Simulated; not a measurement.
ZnCdSeS (P3m1) from a database structure at its r2SCAN geometry. The base run uses PBE on a modest mesh; each further run changes one setting, sensibly or not. Doubtful ones may also carry a cap on iterations. All numbers are computed, and spin polarisation is off unless an edit sets a moment.

Base input:
```yaml
crystal:
  lattice:
    - [4.0429329531, 0.0, 0.0]
    - [-2.0214664766, 3.5012826432, 0.0]
    - [0.0, 0.0, 6.7730407084]
  atoms:
    - { symbol: Zn, position: [0.3333333333, 0.6666666667, 0.9904576825] }
    - { symbol: Cd, position: [0.0, 0.0, 0.5182794056] }
    - { symbol: Se, position: [0.3333333333, 0.6666666667, 0.35145851] }
    - { symbol: S, position: [0.0, 0.0, 0.8918044019] }
kpoints:
  mp_grid: { grid: [6, 6, 4] }
hamiltonian:
  xc: pbe
scf:
  occupations: { method: fixed }
  n_extra_bands: 5
output:
  forces: true
  stress: true
  eigenvalues: true
```

Base results:
```
Basis set: ecut = 420 eV, 1883 PW (Γ)
Symmetry: 6 space group operations
Space group: P3m1 (ITA 156)
k-points: 24 of 144 (time reversal used)
SCF converged after 7 iterations
Free energy (F): -17947.183714 eV
Fermi energy:    7.115985 eV
--- Forces (eV/Å), atoms counted from 1 ---
  atom   1  Zn      0.00000      0.00000    -0.05312
  atom   2  Cd      0.00000      0.00000      0.04056
  atom   3  Se      0.00000      0.00000      0.01875
  atom   4  S       0.00000      0.00000    -0.00615
--- Stress (GPa, compression-positive) ---
        1.733743       0.000000       0.000000
        0.000000       1.733743       0.000000
        0.000000       0.000000       1.820387
  P = ⅓ Tr σ = 1.7626 GPa (17.626 kbar)
--- Band table (eV; the first three rows and the last of 24) ---
  k-point 0: bands = […, 1.8887, 5.6584, 5.6584, 6.4935, 7.1160, 7.1160, 7.7780, 9.6489, 12.7439, 12.7439, …]
  k-point 1: bands = […, 2.5284, 5.3867, 5.7090, 5.7090, 7.0441, 7.0441, 8.6241, 9.8272, 12.4622, 12.8024, …]
  k-point 2: bands = […, 3.8283, 3.8785, 5.7652, 5.7652, 6.9668, 6.9668, 9.0684, 10.1625, 12.0768, 12.8855, …]
  k-point 23: bands = […, 2.0465, 2.8116, 3.6843, 4.5704, 5.3994, 5.5674, 10.6245, 10.7653, 12.1734, 12.5709, …]
```
The gap over this mesh is 0.662 eV.

Run as `dft run input.yaml --threads 4 --pin off --max-ram 4608MiB --backend cpu --events-out ev --progress --plain --runs-dir out`. It took 5.5 s on 4 threads of Intel(R) Xeon(R) Processor @ 2.50GHz (Skylake/Cascade Lake), on a shared host, load about 0.9 per core; peak host memory 0.44 GiB.

Question: These lines are set or replaced. What follows?
```yaml
scf:
  mixing: { preconditioner: kerker }
```

Answer: It converges in 9 iterations against the base's 7. This key steers the way to the solution, not the solution: the results stay as they were.

Question: The input is altered as follows. How does the run end?
```yaml
scf:
  occupations: { method: gaussian, width: 0.001 }
```

Answer: Energy, stress and gap stay within 1 meV an atom, 0.1 GPa and 0.005 eV of the base. The width is small against the gap, so it doesn't matter.

Question: These lines are set or replaced. What follows?
```yaml
scf:
  occupations: { method: methfessel_paxton, width: 1.5 }
```

Answer: The free energy moves by +43 meV an atom, the mean stress by -0.63 GPa and the gap on the mesh by +0.127 eV (to 0.789). The term −TS is +129 meV an atom, of a sign that arises since this scheme's broadening is partly negative. A width of 1.5 eV moves electrons across a gap of 0.66 eV: this is no longer the ground state.
```
SCF converged after 11 iterations
Free energy (F): -17947.011272 eV
Internal energy: -17947.526076 eV  (E = F + TS)
E sigma→0 (E₀):  -17947.139973 eV
Entropy (-TS):   0.514804 eV (128.701 meV/atom)
Fermi energy:    7.329914 eV
--- Forces (eV/Å), atoms counted from 1 ---
  atom   1  Zn      0.00000      0.00000    -0.15154
  atom   2  Cd      0.00000      0.00000      0.17025
  atom   3  Se      0.00000      0.00000      0.01016
  atom   4  S       0.00000      0.00000    -0.02886
--- Stress (GPa, compression-positive) ---
        0.912511       0.000000       0.000000
        0.000000       0.912511       0.000000
        0.000000       0.000000       1.570652
  P = ⅓ Tr σ = 1.1319 GPa (11.319 kbar)
--- Band table (eV; the first three rows and the last of 24) ---
  k-point 0: bands = […, 1.8994, 5.7515, 5.7515, 6.5152, 7.0229, 7.0229, 7.8122, 9.6338, 12.8035, 12.8035, …]
  k-point 1: bands = […, 2.5415, 5.4032, 5.8109, 5.8109, 6.9427, 6.9427, 8.6832, 9.7927, 12.4516, 12.8684, …]
  k-point 2: bands = […, 3.8418, 3.8922, 5.8794, 5.8794, 6.8536, 6.8536, 9.1501, 10.1040, 12.0744, 12.9659, …]
  k-point 23: bands = […, 2.1176, 2.7521, 3.7852, 4.4736, 5.4347, 5.5449, 10.6086, 10.7853, 12.1559, 12.6664, …]
```

Question: Predict the outcome of this edit.
```yaml
scf:
  mixing: { beta: 0.05 }
  max_iter: 65
```

Answer: It converges in 10 iterations against the base's 7. This key steers the way to the solution, not the solution: the results stay as they were.

Question: What happens with this change?
```yaml
scf:
  n_extra_bands: 24
```

Answer: Energy, stress and gap stay within 1 meV an atom, 0.1 GPa and 0.005 eV of the base. Empty bands don't enter the energy of an insulator with fixed occupations.

Question: These lines are set or replaced. What follows?
```yaml
hamiltonian:
  xc: pbesol
```

Answer: The mean stress moves by -3.13 GPa and the gap on the mesh by -0.114 eV (to 0.548). It's another functional on the same cell, so totals aren't comparable.
Lines that differ from the base's log, and the results:
```
SCF converged after 8 iterations
Free energy (F): -17776.511062 eV
Fermi energy:    6.992918 eV
--- Forces (eV/Å), atoms counted from 1 ---
  atom   1  Zn      0.00000      0.00000    -0.02664
  atom   2  Cd      0.00000      0.00000    -0.00930
  atom   3  Se      0.00000      0.00000      0.07359
  atom   4  S       0.00000      0.00000    -0.03763
--- Stress (GPa, compression-positive) ---
       -1.323504       0.000000       0.000000
        0.000000      -1.323504       0.000000
        0.000000       0.000000      -1.457546
  P = ⅓ Tr σ = -1.3682 GPa (-13.682 kbar)
```

The runs are scalar-relativistic, without spin-orbit coupling.
